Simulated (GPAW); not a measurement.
Runs of GPAW 26.7.0 on YbS. It takes space group Fm-3m (No. 225, cubic). The conventional cell has a = 5.677 Å, b = 5.677 Å, c = 5.677 Å, α = 90.00°, β = 90.00°, γ = 90.00°. Around Yb (site symmetry m-3m) lie 6 S at 2.84 Å. Around S (site symmetry m-3m) lie 6 Yb at 2.84 Å. 

```csv
task,level,potentials or basis,k mesh,cutoff (eV),ranks,maxiter,band path,band points,mesh quality,gap on the mesh (eV),moment (μB)
single point,HSE06,"GPAW PAW data sets (gpaw-data 1.2.1), pw",2 × 2 × 2,600,4,60,-,-,coarse,0.96,0.00
single point,PBE0,"GPAW PAW data sets (gpaw-data 1.2.1), pw",2 × 2 × 2,600,4,60,-,-,coarse,1.58,0.00
band structure,LDA,"the program's PAW data sets (release 1.2.1) made for this functional, pw",7 × 7 × 7,800,-,150,"GXWKGLUWLK,UX",80,not flagged,-,0.00
single point,PBEsol0,"GPAW PAW data sets (gpaw-data 1.2.1), pw",2 × 2 × 2,600,-,60,-,-,coarse,(a),0.00
```

Alike in all rows: spin collinear, ferromagnetic start; cell as given; smearing fermi-dirac 0.05 eV.

**Question.** Estimate the missing entries.

**Answer.** (a) 1.49.

Caveats: some runs use coarse meshes; one-centre terms of the f shell are cut off; spin-orbit coupling is left out, which moves the levels of the heavy elements; exact exchange converges slowly with the k mesh, and this mesh is small (some runs); without U or exact exchange the f levels are misplaced, which can shift volumes (some runs).

A k mesh can miss the band edges, and the runs leave out spin-orbit coupling on Yb.

Not every run made on this cell is shown here.

Wall-clock times with 2 atoms in the input: PBE0 single point, 3.6 min on 4 MPI ranks; HSE06 single point, 3.7 min on 4 MPI ranks; LDA band structure, 4.2 min on one thread; PBEsol0 single point, 10 min on one thread. They ran on AMD EPYC 7R43 (Zen 3) or Arm Neoverse V1. The times give a sense of scale, and aren't a controlled comparison. The hosts were shared with other jobs.
